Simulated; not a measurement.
# SiC with yttrium replacing C, one structure, two calculations

Cell: a supercell of SiC (zinc blende type, F-43m) built from a COD entry, with the ions relaxed around the defect (PBE).

Space group F-43m (No. 216); a = 13.0740 Å.

| site | Wyckoff | site symmetry | x | y | z |
| --- | --- | --- | --- | --- | --- |
| Si1 | 16e | .3m | 0.3832 | 0.1168 | 0.3832 |
| Si3 | 24g | 2.mm | 0.7500 | 0.0862 | 0.7500 |
| Si5 | 48h | ..m | 0.7509 | 0.9166 | 0.5834 |
| Si14 | 4d | -43m | 0.7500 | 0.7500 | 0.7500 |
| Si18 | 16e | .3m | 0.0830 | 0.5830 | 0.9170 |
| Y | 4a | -43m | 0.5000 | 0.0000 | 0.5000 |
| C29 | 48h | ..m | 0.6679 | 0.9958 | 0.6679 |
| C32 | 16e | .3m | 0.8333 | 0.8333 | 0.6667 |
| C36 | 16e | .3m | 0.1645 | 0.6645 | 0.8355 |
| C42 | 24f | 2.mm | 0.0000 | 0.6665 | 0.0000 |

One atom of each set is listed; the run and its k-mesh use a cell of 54 atoms with edges of 9.24, 9.24, 9.24 Å.

First run. The numbers come from a DFT calculation (PBE, plane waves and PAW, scalar-relativistic, 420 eV cutoff, Γ-centred 3×3×3 k-points, Fermi–Dirac smearing 0.01 eV, cell charge -1).

| site | V_zz (10²¹ V/m²) | η |
| --- | --- | --- |
| Si1 | -5.41 | 0.00 |
| Si3 | 2.02 | 0.43 |
| Si5 | -0.41 | 0.58 |
| Si18 | -0.66 | 0.00 |
| Y | 0.00 | – |
| C29 | 0.82 | 0.57 |
| C32 | 0.077 | 0.00 |
| C36 | -0.41 | 0.00 |
| C42 | -0.20 | 0.04 |

Second run. The same atoms and settings, except that the functional is r2SCAN and the cutoff is 500 eV.

Question: What does the second run give?

Answer: 

| site | V_zz | η | change of V_zz |
| --- | --- | --- | --- |
| Si1 | -5.94 | 0.00 | -0.53 |
| Si3 | 2.10 | 0.46 | +0.08 |
| Si5 | -0.41 | 0.54 | 0.00 |
| Si18 | -0.71 | 0.00 | -0.05 |
| Y | 0.00 | – | 0.00 |
| C29 | 0.89 | 0.47 | +0.07 |
| C32 | 0.092 | 0.00 | +0.02 |
| C36 | -0.41 | 0.00 | 0.00 |
| C42 | -0.22 | 0.02 | -0.02 |

The largest change of V_zz is on Si1, from -5.41 to -5.94. In per cent, |V_zz| changes by +4 to +10 on Si, +8 on C (all sites that start above 0.5). Other sites without a gradient aren't listed.

The defect repeats with the cell of 54 atoms, so it feels its images: sites between two images don't show the values beside a lone defect, and zeros or small values of η there can come from the images' arrangement. The relaxation keeps the site symmetry -43m of the start, so the impurity can't leave its site; a start off the site could end lower. A uniform background compensates the cell's charge.
For the first run: With a gap of 0.5 eV on this mesh, small gradients can still move by 0.1 × 10²¹ V/m² or more as the k-mesh gets denser. The cell keeps the host's lattice, where the PBE pressure is 9 GPa (in a charged cell this depends on the convention for the mean potential).
For the second run: With a gap of 0.7 eV on this mesh, small gradients can still move by 0.1 × 10²¹ V/m² or more as the k-mesh gets denser. The cell keeps the host's lattice, where the r2SCAN pressure is 6 GPa (in a charged cell this depends on the convention for the mean potential).

Time and hardware: of two timed runs behind this (inputs of 54 atoms), the shorter took 91 s of wall time and the longer 2.8 min, on one thread of Intel Xeon 6975P-C (Granite Rapids). Launch command: `dft run input.yaml --threads 1 --pin off --max-ram 3072MiB --backend cpu --events-out ev --progress --plain --runs-dir out`. The machines were shared, and the program was a development build.
